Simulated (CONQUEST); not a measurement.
# GeSe (Fm-3m) in CONQUEST: equation of state

Aim: energy against volume of GeSe in PBE, for its equilibrium volume and stiffness.

Program: CONQUEST 1.3. These are calculated values, not measurements. Logs are shortened: lines on timing, memory, paths and dates and some standing lists are left out, and cuts for length are marked.

## Step 1: The crystal as given

Symmetry: Fm-3m, No. 225, cubic system. Conventional cell: a = 5.617 Å, b = 5.617 Å, c = 5.617 Å, α = 90.00°, β = 90.00°, γ = 90.00°. Se (site symmetry m-3m) is surrounded by 6 Ge at 2.81 Å. Around Ge (site symmetry m-3m) lie 6 Se at 2.81 Å.

Measurements of this composition are mostly on another form, of space group No. 62.

## Step 2: Equation of state, PBE, 20.82 Å³/atom (volume scaled by 0.94)

Conquest_input reads:

```
IO.Title GeSe
IO.Coordinates coords.dat
IO.FractionalAtomicCoords T
IO.Iprint 2
IO.Iprint_init 1
General.NumberOfSpecies 2
General.PseudopotentialType hamann
AtomMove.TypeOfRun static
AtomMove.FullStress T
Grid.PointsAlongX 40
Grid.PointsAlongY 40
Grid.PointsAlongZ 60
DM.SolutionMethod diagon
Diag.MPMesh T
Diag.GammaCentred T
Diag.MPMeshX 7
Diag.MPMeshY 7
Diag.MPMeshZ 5
Diag.kT 0.00183747
minE.SCTolerance 1e-6
SC.MaxIters 100
IO.AtomChargeOutput T
%block ChemicalSpeciesLabel
1 78.960 Se
2 72.610 Ge
%endblock
```

coords.dat reads:

```
    7.3523088841     0.0000000000     0.0000000000
    0.0000000000     7.3523088841     0.0000000000
    0.0000000000     0.0000000000    10.3977349391
4
  0.0000000000   0.0000000000   0.5000000000 1 T T T
  0.5000000000   0.5000000000   0.0000000000 1 T T T
  0.0000000000   0.0000000000   0.0000000000 2 T T T
  0.5000000000   0.5000000000   0.5000000000 2 T T T
```

Potentials or basis: PseudoDojo NC PBE, DZP, grid of 40 × 40 × 60 points.

Command:

```
> Conquest
```

Output:

```text
Simulation cell dimensions:     7.3523 a0 x     7.3523 a0 x    10.3977 a0

      Atomic coordinates (a0)
         Atom         X         Y         Z  Species
            1    0.0000    0.0000    5.1989        1
            2    3.6762    3.6762    0.0000        1
            3    0.0000    0.0000    0.0000        2
            4    3.6762    3.6762    5.1989        2

         Monkhorst-Pack mesh:   7 x   7 x   5 gamma-centred
        This calculation includes non-local pseudopotentials,
         with a maximum core radius of      7.09479220

    Job title: GeSe
    Job to be run: static calculation

[... 5 lines left out ...]
      Using Fermi-Dirac smearing

    Integration grid size:     40 x   40 x   60

    Integration grid spacing:  0.184 a0 x 0.184 a0 x 0.173 a0

    Number of species:  2
    --------------------------------------------------------
    |   #  mass (au)  Charge (e)  SF Rad (a0)  NSF  Label  |
    --------------------------------------------------------
    |   1     78.960      16.000        6.617   18  Se     |
    |   2     72.610      14.000        7.352   18  Ge     |
    --------------------------------------------------------
          SCF tolerance:                 0.00000100
          SCF iterations:               100

    The functional used will be GGA PBE96

           radial cut-off to be used is taken to be max PAO cut-off radius for this species:    6.366323

           greatest ang. mom. for making density from PAOs:  2

           radial cut-off to be used is taken to be max PAO cut-off radius for this species:    7.094792

           greatest ang. mom. for making density from PAOs:  2
    Minimum blocs/proc is     1500. Maximum blocs/proc is     1500
    set_atom_dens: In set_atomic_density, electrons :      60.000000000000
 matrix_size & matrix_size_padH =           72          72

    Screened ion int: energy:    -325.365815111556 Ha

    new_SC_potl: Starting.  Tolerance:  0.10000E-05

    PulayMixSC: Starting Pulay mixing, A_up =  0.500 A_dn =  0.500
    PulayMixSC: Spin non-polarised calculation.
          Harris-Foulkes Energy            :      -421.099187193058583 Ha
          GroundState Energy (E-(1/2)TS)   :      -421.099187490123597 Ha
          Free Energy (E-TS)               :      -421.099187787188612 Ha
          DFT Total Energy                 :      -421.083363259269731 Ha
          Total number of electrons        :        59.999999999999446
    PulayMixSC: Pulay iteration     1 residual:              0.93608E-03
          Harris-Foulkes Energy            :      -421.091527266865057 Ha
          GroundState Energy (E-(1/2)TS)   :      -421.091527991381270 Ha
          Free Energy (E-TS)               :      -421.091528715897539 Ha
          DFT Total Energy                 :      -421.090516175793027 Ha
          Total number of electrons        :        60.000014771171926
    PulayMixSC: Pulay iteration     2 residual:              0.33294E-03
          Harris-Foulkes Energy            :      -421.090989408692849 Ha
          GroundState Energy (E-(1/2)TS)   :      -421.090989935732296 Ha
          Free Energy (E-TS)               :      -421.090990462771799 Ha
          DFT Total Energy                 :      -421.090912736568612 Ha
          Total number of electrons        :        60.000023112833219
    PulayMixSC: Pulay iteration     3 residual:              0.12254E-03
          Harris-Foulkes Energy            :      -421.090952227406603 Ha
          GroundState Energy (E-(1/2)TS)   :      -421.090952778776568 Ha
          Free Energy (E-TS)               :      -421.090953330146533 Ha
          DFT Total Energy                 :      -421.090953235917993 Ha
          Total number of electrons        :        60.000027930649722
    PulayMixSC: Pulay iteration     4 residual:              0.22569E-04
          Harris-Foulkes Energy            :      -421.090953569999897 Ha
          GroundState Energy (E-(1/2)TS)   :      -421.090954122111157 Ha
          Free Energy (E-TS)               :      -421.090954674222473 Ha
          DFT Total Energy                 :      -421.090953553641157 Ha
          Total number of electrons        :        60.000029384510540
    PulayMixSC: Pulay iteration     5 residual:              0.20265E-05
          Harris-Foulkes Energy            :      -421.090953619909499 Ha
          GroundState Energy (E-(1/2)TS)   :      -421.090954173010800 Ha
          Free Energy (E-TS)               :      -421.090954726112045 Ha
          DFT Total Energy                 :      -421.090953611139241 Ha
          Total number of electrons        :        60.000029039112398
    PulayMixSC: Pulay iteration     6 residual:              0.72814E-06
    PulayMixSC: Reached SCF tolerance of  0.72814E-06 after      6 iterations
      | Number of electrons      =        60.000029
      |* band energy as 2Tr[K.H] =       -67.649802452241346 Ha
      |  screened ion-ion energy =      -325.365815111556003 Ha
      |  Ha correction           =         0.877014284480315 Ha
      |  XC correction           =       -28.952340491162335 Ha
      | GS Energy as E-(1/2)TS   =      -421.090954173010800 Ha
      | Free Energy as E-TS      =      -421.090954726112045 Ha
      |* Harris-Foulkes energy   =      -421.090953619909499 Ha
      |* DFT total energy        =      -421.090953611139241 Ha
      |  estimated accuracy      =        -0.000000008770257 Ha

    force: Forces on atoms (Ha/a0)
    force:  Atom   X              Y              Z
    force:     1  -0.0000000000   0.0000000000  -0.0000000000
    force:     2   0.0000000000   0.0000000000   0.0000000000
    force:     3  -0.0000000000  -0.0000000000  -0.0000000000
    force:     4   0.0000000000   0.0000000000  -0.0000000000

    force: Maximum force :        0.00000000(Ha/a0) on atom         2 in z direction
    force: Force Residual:        0.00000000 Ha/a0
    force: Total stress:         -7.32264318     0.00000000    -0.00000000 GPa
                             0.00000000    -7.32264318    -0.00000000
                            -0.00000000    -0.00000000    -7.29533741
    force: Average pressure:      7.31354126 GPa

    force: Finished force
    get_E_and_F: Change in energy during last step of electronic optimisation: -0.49910E-07

    BIBLIOGRAPHY: Please consider citing the following references in the conquest.bib file

    CONQUEST:         Bowler2002pt, Miyazaki2004, Nakata2020
    Basis:            Bowler2019
    DM:               Bowler:2006xr
    Pseudopotentials: Hamann2013, Bowler2019
    XC functional:    Perdew1996
```

It took 43 s on 1 thread of Intel Xeon 6975P-C (Granite Rapids), shared host; peak memory 0.71 GiB.

What came out:

```yaml
Free_energy: -11458.4686 eV
Pressure: 7.3 GPa
Mulliken_charges: Se -0.35; Ge +0.35 e
```

Caveat: Mulliken charges move with the basis; this odd mesh misses L, where the gap lies, so gap, dielectric constants and Born charges aren't listed; the basis of atomic orbitals isn't converged, which shifts pressures, moduli and gaps.

## Step 3: Equation of state, PBE, 21.27 Å³/atom (volume scaled by 0.96)

Conquest_input is that of step 2.

coords.dat reads:

```
    7.4040874132     0.0000000000     0.0000000000
    0.0000000000     7.4040874132     0.0000000000
    0.0000000000     0.0000000000    10.4709608372
4
  0.0000000000   0.0000000000   0.5000000000 1 T T T
  0.5000000000   0.5000000000   0.0000000000 1 T T T
  0.0000000000   0.0000000000   0.0000000000 2 T T T
  0.5000000000   0.5000000000   0.5000000000 2 T T T
```

Potentials or basis: PseudoDojo NC PBE, DZP, grid of 40 × 40 × 60 points.

Command:

```
> Conquest
```

Wall time 42 s (1 thread of Intel Xeon 6975P-C (Granite Rapids), shared host); peak memory 0.71 GiB.

The run converged. Its results:

- Free energy: -11458.5414 eV
- Pressure: 5.8 GPa
- Mulliken charges: Se -0.35; Ge +0.35 e

Caveat: Mulliken charges move with the basis; this odd mesh misses L, where the gap lies, so gap, dielectric constants and Born charges aren't listed; the basis of atomic orbitals isn't converged, which shifts pressures, moduli and gaps.

## Step 4: Equation of state, PBE, 21.71 Å³/atom (volume scaled by 0.98)

Conquest_input is that of step 3.

coords.dat reads:

```
    7.4551516986     0.0000000000     0.0000000000
    0.0000000000     7.4551516986     0.0000000000
    0.0000000000     0.0000000000    10.5431766422
4
  0.0000000000   0.0000000000   0.5000000000 1 T T T
  0.5000000000   0.5000000000   0.0000000000 1 T T T
  0.0000000000   0.0000000000   0.0000000000 2 T T T
  0.5000000000   0.5000000000   0.5000000000 2 T T T
```

Potentials or basis: PseudoDojo NC PBE, DZP, grid of 40 × 40 × 60 points.

Command:

```
> Conquest
```

Output:

```text
Simulation cell dimensions:     7.4552 a0 x     7.4552 a0 x    10.5432 a0

      Atomic coordinates (a0)
         Atom         X         Y         Z  Species
            1    0.0000    0.0000    5.2716        1
            2    3.7276    3.7276    0.0000        1
            3    0.0000    0.0000    0.0000        2
            4    3.7276    3.7276    5.2716        2

         Monkhorst-Pack mesh:   7 x   7 x   5 gamma-centred
        This calculation includes non-local pseudopotentials,
         with a maximum core radius of      7.09479220

    Job title: GeSe
    Job to be run: static calculation

[... 5 lines left out ...]
      Using Fermi-Dirac smearing

    Integration grid size:     40 x   40 x   60

    Integration grid spacing:  0.186 a0 x 0.186 a0 x 0.176 a0

    Number of species:  2
    --------------------------------------------------------
    |   #  mass (au)  Charge (e)  SF Rad (a0)  NSF  Label  |
[... 59 lines left out ...]
          DFT Total Energy                 :      -421.095660482525886 Ha
          Total number of electrons        :        60.000063140836829
    PulayMixSC: Pulay iteration     6 residual:              0.94377E-06
    PulayMixSC: Reached SCF tolerance of  0.94377E-06 after      6 iterations
      | Number of electrons      =        60.000063
      |* band energy as 2Tr[K.H] =       -67.610147960551856 Ha
      |  screened ion-ion energy =      -325.464295082947388 Ha
      |  Ha correction           =         0.948714486541890 Ha
      |  XC correction           =       -28.969916399165058 Ha
      | GS Energy as E-(1/2)TS   =      -421.095660826236838 Ha
      | Free Energy as E-TS      =      -421.095661154237291 Ha
      |* Harris-Foulkes energy   =      -421.095660498236384 Ha
      |* DFT total energy        =      -421.095660482525886 Ha
      |  estimated accuracy      =        -0.000000015710498 Ha

    force: Forces on atoms (Ha/a0)
    force:  Atom   X              Y              Z
    force:     1  -0.0000000000  -0.0000000000   0.0000000000
    force:     2   0.0000000000   0.0000000000  -0.0000000000
    force:     3   0.0000000000   0.0000000000  -0.0000000000
    force:     4   0.0000000000   0.0000000000  -0.0000000000

    force: Maximum force :        0.00000000(Ha/a0) on atom         4 in z direction
    force: Force Residual:        0.00000000 Ha/a0
    force: Total stress:         -4.19874193     0.00000000     0.00000000 GPa
                             0.00000000    -4.19874193    -0.00000000
                             0.00000000     0.00000000    -4.02752015
    force: Average pressure:      4.14166800 GPa

    force: Finished force
    get_E_and_F: Change in energy during last step of electronic optimisation: -0.43171E-07

    BIBLIOGRAPHY: Please consider citing the following references in the conquest.bib file

    CONQUEST:         Bowler2002pt, Miyazaki2004, Nakata2020
    Basis:            Bowler2019
    DM:               Bowler:2006xr
    Pseudopotentials: Hamann2013, Bowler2019
    XC functional:    Perdew1996
```

Run time: 43 s. Hardware: 1 thread of Intel Xeon 6975P-C (Granite Rapids), shared host; peak memory 0.7 GiB.

Results:

```
Free energy      : -11458.5967 eV
Pressure         : 4.1 GPa
Mulliken charges : Se -0.35; Ge +0.35 e
```

Caveat: Mulliken charges move with the basis; this odd mesh misses L, where the gap lies, so gap, dielectric constants and Born charges aren't listed; the basis of atomic orbitals isn't converged, which shifts pressures, moduli and gaps; the run breaks the cell's symmetry a little.

## Step 5: Equation of state, PBE, 22.15 Å³/atom

Conquest_input is that of step 4.

coords.dat reads:

```
    7.5055258733     0.0000000000     0.0000000000
    0.0000000000     7.5055258733     0.0000000000
    0.0000000000     0.0000000000    10.6144164833
4
  0.0000000000   0.0000000000   0.5000000000 1 T T T
  0.5000000000   0.5000000000   0.0000000000 1 T T T
  0.0000000000   0.0000000000   0.0000000000 2 T T T
  0.5000000000   0.5000000000   0.5000000000 2 T T T
```

Command:

```
> Conquest
```

It took 45 s on 1 thread of Intel Xeon 6975P-C (Granite Rapids), shared host; peak memory 0.66 GiB.

The run converged. Its results:

| Quantity | Value |
| --- | --- |
| Free energy | -11458.6327 eV |
| Pressure | 2.4 GPa |
| Mulliken charges | Se -0.34; Ge +0.34 e |

Caveat: Mulliken charges move with the basis; this odd mesh misses L, where the gap lies, so gap, dielectric constants and Born charges aren't listed; the basis of atomic orbitals isn't converged, which shifts pressures, moduli and gaps; the run breaks the cell's symmetry a little.

## Step 6: Equation of state, PBE, 22.59 Å³/atom (volume scaled by 1.02)

Conquest_input is that of step 5.

coords.dat reads:

```
    7.5552327913     0.0000000000     0.0000000000
    0.0000000000     7.5552327913     0.0000000000
    0.0000000000     0.0000000000    10.6847126808
4
  0.0000000000   0.0000000000   0.5000000000 1 T T T
  0.5000000000   0.5000000000   0.0000000000 1 T T T
  0.0000000000   0.0000000000   0.0000000000 2 T T T
  0.5000000000   0.5000000000   0.5000000000 2 T T T
```

Potentials or basis: PseudoDojo NC PBE, DZP, grid of 40 × 40 × 60 points.

Command:

```
> Conquest
```

Run time: 46 s. Hardware: 1 thread of Intel Xeon 6975P-C (Granite Rapids), shared host; peak memory 0.66 GiB.

It converged, with:

```
Free energy      : -11458.6536 eV
Pressure         : 1.3 GPa
Mulliken charges : Se -0.34; Ge +0.34 e
```

Caveat: Mulliken charges move with the basis; this odd mesh misses L, where the gap lies, so gap, dielectric constants and Born charges aren't listed; the basis of atomic orbitals isn't converged, which shifts pressures, moduli and gaps; the run breaks the cell's symmetry a little.

## Step 7: Equation of state, PBE, 23.04 Å³/atom (volume scaled by 1.04)

Conquest_input is that of step 6.

coords.dat reads:

```
    7.6042941192     0.0000000000     0.0000000000
    0.0000000000     7.6042941192     0.0000000000
    0.0000000000     0.0000000000    10.7540958761
4
  0.0000000000   0.0000000000   0.5000000000 1 T T T
  0.5000000000   0.5000000000   0.0000000000 1 T T T
  0.0000000000   0.0000000000   0.0000000000 2 T T T
  0.5000000000   0.5000000000   0.5000000000 2 T T T
```

Command:

```
> Conquest
```

Run time: 47 s. Hardware: 1 thread of Intel Xeon 6975P-C (Granite Rapids), shared host; peak memory 0.66 GiB.

Results (log left out):

```yaml
Free_energy: -11458.6624 eV
Pressure: 0.3 GPa
Mulliken_charges: Se -0.34; Ge +0.34 e
```

Caveat: Mulliken charges move with the basis; this odd mesh misses L, where the gap lies, so gap, dielectric constants and Born charges aren't listed; the basis of atomic orbitals isn't converged, which shifts pressures, moduli and gaps.

## Step 8: Equation of state, PBE, 23.48 Å³/atom (volume scaled by 1.06)

Conquest_input is that of step 7.

coords.dat reads:

```
    7.6527304195     0.0000000000     0.0000000000
    0.0000000000     7.6527304195     0.0000000000
    0.0000000000     0.0000000000    10.8225951488
4
  0.0000000000   0.0000000000   0.5000000000 1 T T T
  0.5000000000   0.5000000000   0.0000000000 1 T T T
  0.0000000000   0.0000000000   0.0000000000 2 T T T
  0.5000000000   0.5000000000   0.5000000000 2 T T T
```

Command:

```
> Conquest
```

Wall time 44 s (1 thread of Intel Xeon 6975P-C (Granite Rapids), shared host); peak memory 0.66 GiB.

The run converged. Its results:

```
Free energy      : -11458.6596 eV
Pressure         : -0.9 GPa
Mulliken charges : Se -0.34; Ge +0.34 e
```

Caveat: Mulliken charges move with the basis; this odd mesh misses L, where the gap lies, so gap, dielectric constants and Born charges aren't listed; the basis of atomic orbitals isn't converged, which shifts pressures, moduli and gaps; the run breaks the cell's symmetry a little.

## Step 9: Equation of state, PBE

Potentials or basis: PseudoDojo NC PBE, DZP, grid of 40 × 40 × 60 points.

No new run: the results of the series are fitted here.

What came out:

| Item | Value |
| --- | --- |
| Equilibrium volume | 23.14 Å³/atom |
| Bulk modulus | 52 GPa |
| Pressure derivative of the bulk modulus | 6.6 (rough: it moves with the points fitted) |

Energy against volume, from the lowest point:
```tsv
volume (Å³/atom)	energy (meV/atom)
20.822	48.44
21.265	30.25
21.708	16.42
22.151	7.41
22.594	2.19
23.037	0.00
23.481	0.69
```

Caveat: this odd mesh misses L, where the gap lies, so gap, dielectric constants and Born charges aren't listed; the DZP basis gives volumes some 2 % larger than converged bases do, and moduli off by several per cent; the basis of atomic orbitals isn't converged, which shifts pressures, moduli and gaps.
